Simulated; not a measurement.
Crystal: SiO2.

```xyz
6
Lattice="-2.4773 2.4773 3.6557 2.4773 -2.4773 3.6557 2.4773 2.4773 -3.6557" Properties=species:S:1:pos:R:3 pbc="T T T"
Si    0.0000    2.4773    1.8278
Si    0.0000    0.0000    0.0000
O    -0.4795    3.7159    0.9139
O    -1.2386    1.9978    2.7418
O     1.2386    2.9568    2.7418
O     0.4795    1.2386    0.9139
```

The cell comes from a database or a generator and needn't be the stable form of this composition.

| Item | Value |
| --- | --- |
| Program | unnamed code |
| Task | relaxation of cell and atoms |
| Functional | RPBE |
| Potentials or basis | built-in PAW |
| Cutoff | 420 eV (not typed: the program's choice for these potentials) |
| k mesh | 8 × 8 × 8 |
| Occupations | fermi-dirac, width 0.05 eV |
| Spin | no spin polarisation |

At the start: volume 14.96 Å³/atom.

Task: Where does the relaxation end?

Result: It ends after 9 steps and the volume is 15.93 Å³/atom (+6.5 %); space group I-42d (No. 122, to 0.05 Å).

The path:
| step | energy change (eV) | largest force (eV/Å) | volume (Å³) |
| --- | --- | --- | --- |
| 1 | 0.0000 | 0.4195 | 89.74 |
| 2 | -0.0552 | 0.2056 | 91.75 |
| 3 | -0.0723 | 0.0020 | 93.96 |
| 4 | -0.0720 | 0.0115 | 94.11 |
| 5 | -0.0715 | 0.0031 | 94.37 |
| 6 | -0.0887 | 0.0030 | 94.37 |
| 7 | -0.0876 | 0.0049 | 95.24 |
| 8 | -0.0868 | 0.0017 | 95.55 |
| 9 | -0.0901 | 0.0018 | 95.55 |

Final structure:
```yaml
crystal:
  lattice:
    - [-2.53732, 2.53732, 3.71053]
    - [2.53732, -2.53732, 3.71053]
    - [2.53732, 2.53732, -3.71053]
  atoms:
    - { symbol: Si, position: [0.75000, 0.25000, 0.50000] }
    - { symbol: Si, position: [0.00000, 0.00000, 0.00000] }
    - { symbol: O, position: [0.87500, 0.03682, 0.66182] }
    - { symbol: O, position: [0.78682, 0.12500, 0.16182] }
    - { symbol: O, position: [0.96318, 0.62500, 0.83818] }
    - { symbol: O, position: [0.37500, 0.21318, 0.33818] }
```

Caveat: the plane-wave basis is chosen anew once the cell has moved, so the energies of steps on either side of that aren't comparable; the pressure holds a Pulay correction of +0.4 GPa for the finite cutoff; the PAW data sets come from PBE, with cores solved anew for the run's functional, which leaves a small shift of forces and pressure.

A run of the RPBE cell relaxation behind this (6 atoms in its input) took 65 s of wall time on 2 threads of Arm Neoverse V1, with a peak memory of 0.4 GiB. Launch command: `dft run input.yaml --threads 2 --pin off --max-ram 5632MiB --backend cpu --events-out ev --progress --plain --runs-dir out`. The host was shared with other jobs. The program was a development build.
